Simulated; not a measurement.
## One structure, 3 elements: Al3V, NbAl3, TaAl3

Plane-wave DFT with scalar-relativistic PAW potentials, cutoff 420 eV, Γ-centred meshes chosen by cell and gap, Gaussian smearing with energies taken to zero width. Every cell was relaxed (cell and atoms) in a run of its own, within the symmetry of its start. Functional: PBEsol.

All members share space group I4/mmm and the same sites; only the element on one set of sites changes (V, Nb, Ta). Members needn't be the stable form of their composition. Energies over the elements, where given, are against the elements' standard states in the same functional (H₂, N₂, O₂ and halogens uncorrected, Hg as a solid). The first member:

Space group I4/mmm (No. 139). a = 3.738 Å, b = 3.738 Å, c = 8.246 Å, α = 90.00°, β = 90.00°, γ = 90.00°
| atom | site | symmetry | x | y | z |
| --- | --- | --- | --- | --- | --- |
| Al | 2b | 4/mmm | 0.5000 | 0.5000 | 0.0000 |
| Al | 4d | -4m2 | 0.0000 | 0.5000 | 0.2500 |
| V | 2a | 4/mmm | 0.0000 | 0.0000 | 0.0000 |

Question: How do size, gap and binding change down the group?

Answer:
| compound | V (Å³/atom) | a (Å) | c (Å) | energy over elements (eV/atom) |
| --- | --- | --- | --- | --- |
| Al3V | 14.41 | 3.738 | 8.246 | -0.278 |
| NbAl3 | 15.66 | 3.824 | 8.567 | -0.423 |
| TaAl3 | 15.58 | 3.829 | 8.503 | -0.317 |

Over the series the volume has no steady trend down the group (least for V); all are metallic on the mesh; binding against the elements is strongest for Nb. Ta is no larger than Nb here (15.58 against 15.66 Å³/atom), as one expects from the lanthanide contraction and relativistic shrinking of 6s.

Spin-orbit coupling is left out, which matters for the bands of heavy elements.

Run times: 7 timed runs behind this needed 0.42 to 95 s of wall time each (median 4.1 s), on 1 to 4 threads of Arm Neoverse V1 (where recorded). Launch command of the longest: `dft run input.yaml --threads 1 --pin off --max-ram 2560MiB --backend cpu --events-out ev --progress --plain --runs-dir out`. Some hosts were shared, and the program was a development build.
